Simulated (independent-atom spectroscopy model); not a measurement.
# CsCuS₄: calculated X-ray and electron spectroscopy data

Density 3.375 g/cm³ (from a cell in the Crystallography Open Database); formula mass 325 g/mol; mass fractions Cs 40.9 %, Cu 19.6 %, S 39.5 %.

**Electron backscattering and penetration.** Monte Carlo simulation with 6000 electron tracks, free-atom Dirac elastic cross sections and the Joy-Luo stopping power; no straggling, secondaries or channelling.

Beam tilt 30° from the normal.

| beam (keV) | backscatter coefficient | mean exit energy / beam energy | depth holding 99 % of tracks (nm) | median deposition depth (nm) | radius holding 90 % of exits (nm) |
| --- | --- | --- | --- | --- | --- |
| 2 | 0.34 | 0.69 | 71 | 20 | 37 |
| 3 | 0.34 | 0.70 | 130 | 38 | 70 |
| 20 | 0.37 | 0.71 | 2600 | 780 | 1600 |

**Microprobe k-ratios.** k-ratios are calculated against notional pure-element standards by Monte Carlo with 8000 tracks; absorption is included, secondary fluorescence is not, and H to Be give no line.

Beam 20 keV at normal incidence, take-off angle 52.5°.

```csv
line,mass share (%),k-ratio,k / mass fraction,escaping fraction,mean depth (nm)
Cs Lα,40.9,0.350,0.86,0.88,750
Cu Kα,19.6,0.189,0.97,0.95,630
S Kα,39.5,0.347,0.88,0.71,830
```

Timing: of two timed runs behind this (inputs of 12 atoms), the shorter needed 0.63 s of wall time and the longer 0.77 s, on one thread of Intel Xeon at 2.6 GHz (Ice Lake). The hosts were shared with other jobs, which can slow a run.
